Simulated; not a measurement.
# Cu (Copper): Cu vacancy

A defect calculation: Cu vacancy in Cu (Copper), supercell of 27 sites.

Program: an electronic-structure code. Level of theory: DFT PBE, scalar-relativistic, plane waves, PAW. These are calculated values, not measurements.

1 further run of the same task is left out (set aside as unsound or not needed).

## 1. Starting point

The structure is cubic, space group Fm-3m (No. 225). Conventional cell: a = 3.630 Å, b = 3.630 Å, c = 3.630 Å, α = 90.00°, β = 90.00°, γ = 90.00°. Cu (site symmetry m-3m) is surrounded by 12 Cu at 2.57 Å.

As a file:

```
CELL_PARAMETERS angstrom
0.00000 1.81487 1.81487
1.81487 0.00000 1.81487
1.81487 1.81487 0.00000
ATOMIC_POSITIONS crystal
Cu 0.00000 0.00000 0.00000
```

It is the result of an earlier relaxation at this level (volume 11.96 Å³/atom; gap on the mesh: none (metal)).

## 2. Reference: the perfect crystal in the supercell

input.yaml reads:

```yaml
crystal:
  lattice:
    - [5.4446223837, -5.4446223837, 0.0]
    - [5.4446223837, 0.0, 5.4446223837]
    - [0.0, -5.4446223837, 5.4446223837]
  atoms:
    - { symbol: Cu, position: [0.6666666667, 0.0, 0.0] }
    - { symbol: Cu, position: [0.6666666667, 0.0, 0.3333333333] }
    - { symbol: Cu, position: [0.6666666667, 0.3333333333, 0.0] }
    - { symbol: Cu, position: [0.6666666667, 0.0, 0.6666666667] }
    - { symbol: Cu, position: [0.6666666667, 0.3333333333, 0.3333333333] }
    - { symbol: Cu, position: [0.6666666667, 0.6666666667, 0.0] }
    - { symbol: Cu, position: [0.6666666667, 0.3333333333, 0.6666666667] }
    - { symbol: Cu, position: [0.6666666667, 0.6666666667, 0.3333333333] }
    - { symbol: Cu, position: [0.6666666667, 0.6666666667, 0.6666666667] }
    - { symbol: Cu, position: [0.3333333333, 0.0, 0.0] }
    - { symbol: Cu, position: [0.3333333333, 0.0, 0.3333333333] }
    - { symbol: Cu, position: [0.3333333333, 0.3333333333, 0.0] }
    - { symbol: Cu, position: [0.3333333333, 0.0, 0.6666666667] }
    - { symbol: Cu, position: [0.3333333333, 0.3333333333, 0.3333333333] }
    - { symbol: Cu, position: [0.3333333333, 0.6666666667, 0.0] }
    - { symbol: Cu, position: [0.3333333333, 0.3333333333, 0.6666666667] }
    - { symbol: Cu, position: [0.3333333333, 0.6666666667, 0.3333333333] }
    - { symbol: Cu, position: [0.3333333333, 0.6666666667, 0.6666666667] }
    - { symbol: Cu, position: [0.0, 0.0, 0.0] }
    - { symbol: Cu, position: [0.0, 0.0, 0.3333333333] }
    - { symbol: Cu, position: [0.0, 0.3333333333, 0.0] }
    - { symbol: Cu, position: [0.0, 0.0, 0.6666666667] }
    - { symbol: Cu, position: [0.0, 0.3333333333, 0.3333333333] }
    - { symbol: Cu, position: [0.0, 0.6666666667, 0.0] }
    - { symbol: Cu, position: [0.0, 0.3333333333, 0.6666666667] }
    - { symbol: Cu, position: [0.0, 0.6666666667, 0.3333333333] }
    - { symbol: Cu, position: [0.0, 0.6666666667, 0.6666666667] }
basis:
  ecutwfc: 420
  xc_grid: 2
kpoints:
  mp_grid: { grid: [4, 4, 4], shift: [0.0, 0.0, 0.0] }
hamiltonian:
  xc: pbe
scf:
  occupations: { method: gaussian, width: 0.1 }
output:
  forces: true
  stress: true
  eigenvalues: true
```

Command:

```
> dft run input.yaml --threads 8 --pin off --max-ram 22528MiB --backend cpu --events-out ev --progress --plain --runs-dir out
```

Log (excerpt; [...] marks lines left out):

```text
Warning: RAYON_NUM_THREADS=8 ignored (pool sized by the plan → 8); use --threads N
[...]
Pseudopotentials: kind: paw
Pseudopotential: Cu, paw, valence charge 19, recommended cutoff 420 eV (normal), Cu.paw
Functional definition: PBE
[...]
Crystal: 27 atoms, lattice volume = 322.800 Å³
Basis set: ecut = 420 eV, 6303 PW (Γ), exchange–correlation on 108×108×108 points (8 copies of the dense FFT grid, shifted against one another)
Bands: 308, of which v1, the nominal top of the filled ones, is band 257 counted from 1 (256 counted from 0)
Symmetry: 1296 space group operations
Space group: Fm-3m (ITA 225), of the structure as read, at distance tolerance 6.9e-5 Å
k-points: 8 of 64
[...]
SCF iter   1: F=—  HF=-178879.627190 eV  |F-HF|=—  |Δ(HF+E_count)|=         —  Δρ=6.95e-4  dr2=3.07e-4  ethr=1.77e-3  ⟨swp⟩=4.8  Hψ=7645  notcnv=0  defer=185
[...]
SCF iter   6: F=-178879.629810 eV  HF=-178879.629810 eV  |F-HF|=2.71e-9  |Δ(HF+E_count)|=   1.04e-7  Δρ=1.85e-6  dr2=6.64e-9  ethr=1.95e-11  ⟨swp⟩=9.0  Hψ=10723  notcnv=0
[...]
SCF converged after 6 iterations
Free energy (F): -178879.629810 eV
[...]
E sigma→0 (E₀):  -178879.611433 eV
Entropy (-TS):   -0.036753 eV (-1.361 meV/atom)
Fermi energy:    16.419849 eV
[...]
--- Forces (eV/Å), atoms counted from 1 ---
  atom   1  Cu    -0.00000000    -0.00000000     0.00000000
  atom   2  Cu    -0.00000000     0.00000000     0.00000000
  atom   3  Cu     0.00000000     0.00000000     0.00000000
  atom   4  Cu     0.00000000     0.00000000     0.00000000
  atom   5  Cu     0.00000000     0.00000000    -0.00000000
  atom   6  Cu    -0.00000000     0.00000000    -0.00000000
  atom   7  Cu     0.00000000     0.00000000     0.00000000
  atom   8  Cu     0.00000000    -0.00000000     0.00000000
[...]
--- Stress (GPa, compression-positive) ---
       -0.108342      -0.000000       0.000000
        0.000000      -0.108342       0.000000
        0.000000      -0.000000      -0.108342
  P = ⅓ Tr σ = -0.1083 GPa (-1.083 kbar)
--- Band table (eV; the first three rows and the last of 8) ---
[...]
```

Run time: 6.7 s. Hardware: 8 threads of Arm Neoverse V2, shared host; peak memory 3.3 GiB.

The supercell's rows, in vectors of the relaxed cell: -3 3 0; 0 3 0; 0 3 -3.

## 3. The defect cell

The atom at (0.667, 0.000, 0.000) of the supercell is taken out. The other atoms start on their ideal sites. Its neighbours are 12 Cu at 2.57 Å.

## 4. Relaxing the defect

Changes to input.yaml since step 2:

```diff
@@ -6,3 +6,2 @@
   atoms:
-    - { symbol: Cu, position: [0.6666666667, 0.0, 0.0] }
     - { symbol: Cu, position: [0.6666666667, 0.0, 0.3333333333] }
@@ -44,3 +43,11 @@
   forces: true
-  stress: true
+  stress: false
   eigenvalues: true
+  write_density: true
+  write_potential: true
+  elf: true
+  volumetric_format: npy
+relax:
+  adjacent_minimum: "off"
+  f_tol: 0.025
+  max_steps: 60
```

Command:

```
> dft run input.yaml --threads 8 --pin off --max-ram 22528MiB --backend cpu --events-out ev --progress --plain --runs-dir out
```

Log (excerpt; [...] marks lines left out):

```text
Warning: RAYON_NUM_THREADS=8 ignored (pool sized by the plan → 8); use --threads N
[...]
[... 3 set-up lines as earlier in the session ...]
[...]
Crystal: 26 atoms, lattice volume = 322.800 Å³
Basis set: ecut = 420 eV, 6303 PW (Γ), exchange–correlation on 108×108×108 points (8 copies of the dense FFT grid, shifted against one another)
Bands: 297, of which v1, the nominal top of the filled ones, is band 247 counted from 1 (246 counted from 0)
Symmetry: 48 space group operations
[... 1 set-up line as earlier in the session ...]
k-points: 8 of 64
[...]
SCF iter   1: F=—  HF=-172253.252577 eV  |F-HF|=—  |Δ(HF+E_count)|=         —  Δρ=1.35e-3  dr2=7.11e-3  ethr=1.77e-3  ⟨swp⟩=4.9  Hψ=7450  notcnv=0  defer=171
[...]
relax step   3: F+E_penalty+E_count = -172253.28625531 eV  Δ(F+E_penalty+E_count) = -1.404e-2 eV  max|allowed force component| = 1.770e-3 eV/Å  Δτ_max = 0.0166 Å  (9 SCF iters, accepted)
SCF converged after 9 iterations
Free energy (F): -172253.286255 eV
[...]
E sigma→0 (E₀):  -172253.246473 eV
Entropy (-TS):   -0.079564 eV (-3.060 meV/atom)
Fermi energy:    15.634320 eV
[...]
--- Forces (eV/Å), atoms counted from 1 ---
  atom   1  Cu     0.00000000     0.00149576    -0.00149576
  atom   2  Cu    -0.00149576     0.00000000    -0.00149576
  atom   3  Cu    -0.00000000    -0.00149576     0.00149576
  atom   4  Cu     0.00137051    -0.00137051    -0.00137051
  atom   5  Cu     0.00149576    -0.00000000     0.00149576
  atom   6  Cu    -0.00149576    -0.00149576     0.00000000
  atom   7  Cu     0.00149576     0.00149576     0.00000000
  atom   8  Cu    -0.00137051     0.00137051     0.00137051
[...]
--- Band table (eV; the first three rows and the last of 8) ---
[...]
```

## 5. The output, continued: Cu vacancy (site a), charge +0, atoms relaxed at the host's cell

The log, continued (excerpt; [...] marks lines left out):

```text
[...]
--- Relaxed structure (3 steps of the walk, 3 accepted, 0 SCFs on fresh bases) ---
  F+E_penalty+E_count = -172253.28625531 eV   max|allowed force component| = 1.770e-3 eV/Å
  atoms:
    - { symbol: Cu, position: [0.6666666666666665, 2.7755575615628914e-17, 0.330067583707755] }
    - { symbol: Cu, position: [0.6666666666666665, 0.330067583707755, 2.7755575615628914e-17] }
    - { symbol: Cu, position: [0.6666666666666665, 0.0, 0.6699324162922448] }
    - { symbol: Cu, position: [0.6666574196537522, 0.33333641567097144, 0.33333641567097144] }
    - { symbol: Cu, position: [0.6666666666666665, 0.6699324162922448, 0.0] }
    - { symbol: Cu, position: [0.6666666666666665, 0.3300675837077551, 0.6699324162922449] }
    - { symbol: Cu, position: [0.6666666666666665, 0.6699324162922449, 0.3300675837077551] }
[...]
    - { symbol: Cu, position: [0.33410085390296423, 0.6674341872362974, 0.33256581276370245] }
    - { symbol: Cu, position: [0.33333025099569524, 0.6666635843290285, 0.6666635843290285] }
    - { symbol: Cu, position: [-0.0032657496255781293, 4.444033971817885e-19, -4.229583408066151e-19] }
    - { symbol: Cu, position: [3.0823376381550194e-6, -9.247012914298525e-6, 0.3333364156709714] }
    - { symbol: Cu, position: [3.0823376381550194e-6, 0.3333364156709714, -9.247012914298525e-6] }
    - { symbol: Cu, position: [-0.0032657496255781293, 0.0, 0.6699324162922448] }
    - { symbol: Cu, position: [3.082337638127264e-6, 0.33333641567097144, 0.33333641567097144] }
    - { symbol: Cu, position: [-0.0032657496255781293, 0.6699324162922448, 0.0] }
    - { symbol: Cu, position: [-0.0007675205696308085, 0.33256581276370245, 0.6674341872362974] }
    - { symbol: Cu, position: [-0.0007675205696308085, 0.6674341872362974, 0.33256581276370245] }
    - { symbol: Cu, position: [-0.0007675205696308085, 0.6674341872362974, 0.6674341872362974] }
```

It took 34 s on 8 threads of Arm Neoverse V2, shared host; peak memory 3.2 GiB.

Relaxation path:

```
step  energy from step 1 (eV/cell)  largest force component (eV/Å)
   1                        0.0000                          0.1419
   2                       -0.0186                          0.0934
   3                       -0.0326                          0.0018
```

Step 1 is the start.

The largest move, 0.03 Å, is shared by several atoms, Cu9 among them.

The maps below use the cell's axes, with the origin moved to put the defect at the centre.

Density in a lattice plane of the grid's cell (edges 7.70 and 7.70 Å, at 0.513 of the third edge), which holds Cu.

Ten even steps from '0' (0.03 e/Å³) to '9' (57.36 e/Å³):
```
000000000000000000000000
000220000002200000023100
000297100002961000029710
000035100000351000002410
000000000000000000000000
000000000000000000000000
000000000000000000000000
000000000000000000000000
000262000000000000036200
000178100000000000028710
000012100000000000001210
000000000000000000000000
000000000000000000000000
000000000000000000000000
000110000001100000011000
000384000003940000039400
000057100000561000015610
000001000000000000000000
000000000000000000000000
000000000000000000000000
```
Columns run along the first of these edges and rows up along the second, over one cell in 24 and 20 even steps from the bottom left corner. Atoms in the plane (fractional): Cu at (0.51, 0.84), Cu at (0.51, 0.18), Cu at (0.18, 0.51), Cu at (0.18, 0.84), Cu at (0.18, 0.18), Cu at (0.84, 0.51), Cu at (0.85, 0.85), Cu at (0.84, 0.18).

ELF in the same plane.

Ten even steps from '0' (0.04) to '9' (0.89):
```
111111122111111211111112
212453112124521121256311
111598312125983111159831
121257411212574112125741
122112211111122112211221
122211111111111112221111
211111211111111221111122
111221111100001111222112
112585211100000111268411
111389411100000011149831
121135311110000011113531
122111111211000011211111
211111112111111111111111
211111222111111111111122
212332122124421111244212
212697212126972121269621
111378411112784111137831
121123211211222112212221
122211111222111112221111
111112222111111221111221
```
Columns run along the first of these edges and rows up along the second, over one cell in 24 and 20 even steps from the bottom left corner. Atoms in the plane (fractional): Cu at (0.51, 0.84), Cu at (0.51, 0.18), Cu at (0.18, 0.51), Cu at (0.18, 0.84), Cu at (0.18, 0.18), Cu at (0.84, 0.51), Cu at (0.85, 0.85), Cu at (0.84, 0.18).

Both are smooth fields of the valence electrons: close to the nuclei they are not physical.

## 6. Formation energy and levels

| charge | E(defect cell) - E(host) (eV) | formation energy (eV) | moment over the host's (μB) | largest move (Å) | neighbours |
| --- | --- | --- | --- | --- | --- |
| 0 | 6626.365 | 1.19 | 0.00 | 0.03 | 12 Cu at 2.54 Å |

Atoms are taken from and returned to the elements' standard states: Cu -6625.175 eV an atom at this level.

## 7. Results

```
                                                  quantity            value
                                 formation energy, neutral          1.19 eV
nearest atoms after relaxation, one image of each, neutral  12 Cu at 2.54 Å
```

**Reading.** Forming the neutral defect takes 1.19 eV with the elements as reservoirs. Spin polarisation was off in the neutral run, so a moment could not show there. With 27 host sites the defect feels its images, so energies are good to tenths of an eV at best. A distortion of lower symmetry was not tried.
